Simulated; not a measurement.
CuCl2 under changes of volume

One of the cells (46.505 Å³/atom); the others are scaled copies at fixed shape and fractional positions:

```
Cu Cl
1.0
    -2.25486    2.25486    6.85990
     2.25486   -2.25486    6.85990
     2.25486    2.25486   -6.85990
Cu Cl
1 2
Cartesian
  0.0000 0.0000 0.0000
  2.2549 0.0000 0.0000
  0.0000 2.2549 0.0000
```

Measurements of this composition are mostly on another form, of space group No. 12.

* Program: an electronic-structure code
* Functional: LDA
* Potentials or basis: all-electron LAPW, scalar-relativistic
* Cutoff: 286 eV (chosen from the basis error)
* Basis error allowed: 0.002 eV/atom
* k mesh: 8 × 8 × 8
* Occupations: fermi-dirac, width 0.05 eV
* Spin: no spin polarisation

| volume (Å³/atom) | energy over the lowest point (meV/atom) | pressure (GPa) |
| --- | --- | --- |
| 43.714 | 0.00 | -0.5 |
| 44.644 | 4.47 | -1.0 |
| 45.574 | 11.79 | -1.5 |
| 46.505 | 21.62 | -1.9 |
| 47.435 | 33.67 | -2.2 |
| 48.365 | 47.65 | -2.6 |
| 49.295 | ? | ? |

**Question.** What does the run at 49.295 Å³/atom give?

**Answer.** Energy over the lowest point 63.33 meV/atom; pressure -2.8 GPa.

Worked out: A Birch-Murnaghan fit of order 3 (a polynomial in V^(-2/3)) to the other rows has its minimum at 42.92 Å³/atom, just outside them, with B0 = V·E''(V) = 29 GPa and B' = 4.8 at fixed shape and positions, which overstates the stiffness. It gives 63.35 meV/atom at 49.295 Å³/atom, against the run's 63.33, and -dE/dV = -2.8 GPa, against -2.8.

Energies are extrapolated to zero smearing.

Caveats: an odd number of electrons without spin polarisation forces a metal; a magnetic or distorted state may lie lower; the run has no spin polarisation.

Time and hardware: 7 timed runs behind this (LDA single point; inputs of 3 atoms) took 21 to 22 s of wall time each (median 21 s), on 2 threads of Arm Neoverse V2. Launch command: `dft run input.yaml --threads 2 --pin off --max-ram 8192MiB --backend cpu --events-out ev --progress --plain --runs-dir out`. The hosts were shared, and the program was a development build.
